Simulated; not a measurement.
Runs of the program on TiRh. The structure is tetragonal, space group P4/mmm (No. 123). The conventional cell has a = 2.988 Å, b = 2.988 Å, c = 3.350 Å, α = 90.00°, β = 90.00°, γ = 90.00°. Rh (site symmetry 4/mmm) is surrounded by 8 Ti at 2.70 Å and 4 Rh at 2.99 Å. Around Ti (site symmetry 4/mmm) lie 8 Rh at 2.70 Å and 4 Ti at 2.99 Å.

| task | level | potentials or basis | spin | k mesh | cutoff (eV) | basis error allowed | pressure (GPa) |
| --- | --- | --- | --- | --- | --- | --- | --- |
| band structure | PBEsol | all-electron PAW datasets made for the crystal | off | 9 × 9 × 8 | 300 | - | -6.7 |
| band structure | LDA | all-electron LAPW, scalar-relativistic | off | 9 × 9 × 8 | 263 | 0.001 eV/atom | -11.9 |
| band structure | PBEsol | all-electron LAPW, inner shells corrected to Dirac's equation | off | 9 × 9 × 8 | 263 | 0.001 eV/atom | -6.7 |
| band structure | PBEsol | all-electron LAPW, relativistic spinors | SOC, no magnetisation | 7 × 7 × 6 | 265 | 0.001 eV/atom | (a) |

Alike in all rows: cell as given; smearing fermi-dirac 0.05 eV.

Q: Fill in the values left out.

A: (a) -6.9.

Caveats: the k mesh is thin for a metal, which can move the energy by tens of meV per atom (some runs).

Not every run made on this cell is shown here.

Timing: 4 timed runs behind this (inputs of 2 atoms) needed 25 s to 3.3 min of wall time each, on one thread of Intel Xeon at 2.5 GHz (Skylake/Cascade Lake) or Intel Xeon at 2.7 GHz. The hosts were shared, and the program was a development build.
